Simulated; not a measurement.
## BP, space group P6_3mc: a band structure, step by step

Computed with the DFT code, driven from Python.

Typed at the interpreter:
```pycon
>>> from collections import Counter
>>> import dft as az
>>> from ase import Atoms
>>> from ase.data import atomic_numbers
>>> import matplotlib.pyplot as plt
>>> import numpy as np
>>> from pymatgen.core import Structure
>>> import spglib
>>> atoms = Atoms(
...     ["B", "B", "P", "P"],
...     scaled_positions=[
...         (2 / 3, 1 / 3, 0.500407),
...         (1 / 3, 2 / 3, 0.000407),
...         (2 / 3, 1 / 3, 0.874593),
...         (1 / 3, 2 / 3, 0.374593),
...     ],
...     cell=[
...         (3.188316, 0.0, 0.0),
...         (-1.594158, 2.761162, 0.0),
...         (0.0, 0.0, 5.290074),
...     ],
...     pbc=True,
... )
>>> cell = az.Crystal.from_ase(atoms)
>>> # high-symmetry points in fractions of the reciprocal vectors
>>> path = [
...     ("G", (0.0, 0.0, 0.0)),
...     ("M", (0.5, 0.0, 0.0)),
...     ("K", (0.33333, 0.33333, 0.0)),
...     ("G", (0.0, 0.0, 0.0)),
...     ("A", (0.0, 0.0, 0.5)),
... ]
>>> base = (
...     cell.calculation()
...     .functional(az.Functional.PBESOL)
...     .basis(450)
...     .kpoints(12, 12, 4)
...     .occupations("fixed")  # no smearing
...     .scf(tolerance=1e-07)
...     .band_structure([point for _, point in path], intervals=10)  # levels along the path at the converged density
...     .scf(extra_bands=6)
... )
>>> planned = base.session().plan(threads=1)
>>> facts = planned.describe()
>>> print("plan:", facts["n_bands"], "bands,", len(facts["kpoints_frac"]), "k-points, plane waves", facts["n_pw_range"], "grid", facts["fft_dense"])
plan: 14 bands, 57 k-points, plane waves [984, 1050] grid [24, 24, 40]
>>> res = planned.execute()
>>> r = res.report
>>> r["converged"], r["free_energy_ev"]
(True, -1787.1422581138827)
>>> sorted(key for key in r if key.endswith("_ev"))
['band_edges_ev', 'eigenvalues_ev', 'energy_sigma0_ev', 'entropy_ts_ev', 'fermi_energy_ev', 'free_energy_ev', 'gap_by_band_count_ev', 'harris_foulkes_ev', 'internal_energy_ev', 'lagrangian_ev', 'lagrangian_sigma0_ev', 'loop_eigenvalues_ev', 'loop_fermi_energy_ev', 'occupations_fermi_energy_ev', 'residual_norms_ev']
>>> r["mixing_algorithm"], r["preconditioner"], r["eigensolver"]
('MSR1', 'none', 'band_cg')
>>> print(f"free energy      {r['free_energy_ev']:.5f} eV")
free energy      -1787.14226 eV
>>> print(f"per atom         {r['free_energy_ev'] / len(res.lattice.sites):.5f} eV")
per atom         -446.78556 eV
>>> print(f"SCF iterations   {r['n_iterations']}  (converged: {r['converged']})")
SCF iterations   6  (converged: True)
>>> spg_cell = (res.lattice.cell_ang, [s.position_frac for s in res.lattice.sites], [atomic_numbers[s.symbol] for s in res.lattice.sites])
>>> # space group as spglib finds it
>>> for tolerance in (1e-5, 1e-3, 1e-1):
...     print(f"symprec {tolerance:g} A: {spglib.get_spacegroup(spg_cell, symprec=tolerance)}")
...
symprec 1e-05 A: P6_3mc (186)
symprec 0.001 A: P6_3mc (186)
symprec 0.1 A: P6_3mc (186)
>>> print("operations used by the run:", r["n_symmetry_ops"])
operations used by the run: 12
>>> final = Structure(res.lattice.cell_ang, [s.symbol for s in res.lattice.sites], [s.position_frac for s in res.lattice.sites])
>>> # first shell of each atom, within 15 % of its shortest distance
>>> shortest = {}
>>> for site, neighbours in zip(final, final.get_all_neighbors(5.0)):
...     for other in neighbours:
...         pair = "-".join(sorted((site.specie.symbol, other.specie.symbol)))
...         shortest[pair] = min(shortest.get(pair, 9e9), other.nn_distance)
...
>>> for pair, distance in sorted(shortest.items(), key=lambda item: item[1]):
...     print(f"shortest {pair:6s} {distance:.4f} A")
...
shortest B-P    1.9574 A
shortest B-B    3.1883 A
shortest P-P    3.1883 A
>>> bands = res.band_structure()
>>> fermi = bands.fermi_energy_ev
>>> print(f"zero of the bands: {fermi:.3f} eV, the Fermi level found on the SCF mesh")
zero of the bands: 9.578 eV, the Fermi level found on the SCF mesh
>>> reciprocal = 2 * np.pi * np.linalg.inv(res.lattice.cell_ang).T
>>> steps = np.linalg.norm(np.diff(bands.kpoints_frac @ reciprocal, axis=0), axis=1)
>>> distance = np.concatenate([[0], np.cumsum(steps)])
>>> fig, ax = plt.subplots(figsize=(5, 4))
>>> for channel, colour in zip(bands.channels, ("C0", "C3")):
...     ax.plot(distance, channel.eigenvalues_ev - fermi, colour, lw=1)
...
[<matplotlib.lines.Line2D object at 0x...>, <matplotlib.lines.Line2D object at 0x...>, <matplotlib.lines.Line2D object at 0x...>, <matplotlib.lines.Line2D object at 0x...>, <matplotlib.lines.Line2D object at 0x...>, <matplotlib.lines.Line2D object at 0x...>, <matplotlib.lines.Line2D object at 0x...>, <matplotlib.lines.Line2D object at 0x...>, <matplotlib.lines.Line2D object at 0x...>, <matplotlib.lines.Line2D object at 0x...>, <matplotlib.lines.Line2D object at 0x...>, <matplotlib.lines.Line2D object at 0x...>, <matplotlib.lines.Line2D object at 0x...>, <matplotlib.lines.Line2D object at 0x...>]
>>> ax.set_xticks(distance[::10], [label for label, _ in path])
[<matplotlib.axis.XTick object at 0x...>, <matplotlib.axis.XTick object at 0x...>, <matplotlib.axis.XTick object at 0x...>, <matplotlib.axis.XTick object at 0x...>, <matplotlib.axis.XTick object at 0x...>]
>>> ax.set(ylim=(-8, 8), ylabel="E - E_F (eV)", xlim=(0, distance[-1]))
[(-8.0, 8.0), Text(0, 0.5, 'E - E_F (eV)'), (0.0, 3.7023160115112748)]
>>> ax.grid(axis="x")
>>> fig.savefig("bands.png", dpi=100)
>>> first = bands.channels[0].eigenvalues_ev - fermi
>>> near = np.argsort(np.abs(first.mean(axis=0)))[:4]
>>> for band in sorted(near):
...     print(f"band {band + 1}: {first[:, band].min():.3f} to {first[:, band].max():.3f} eV")
...
band 6: -6.120 to -0.445 eV
band 7: -5.076 to 0.000 eV
band 8: -4.860 to 0.000 eV
band 9: 0.868 to 3.634 eV
```

Total energies depend on the potentials; only differences at equal settings carry meaning. Semilocal gaps usually lie well under measured ones. The computed bands are complete only to about 4.1 eV above the Fermi level. The Fermi level of a run with fixed occupations marks the highest occupied state on its mesh, not mid-gap. The structure comes from a database of computed cells and needn't be a stable or known phase. Levels are Kohn-Sham eigenvalues on this mesh. Timing: 5.3 s on 1 thread of Arm Neoverse V2 (shared host), peak memory 0.43 GiB.
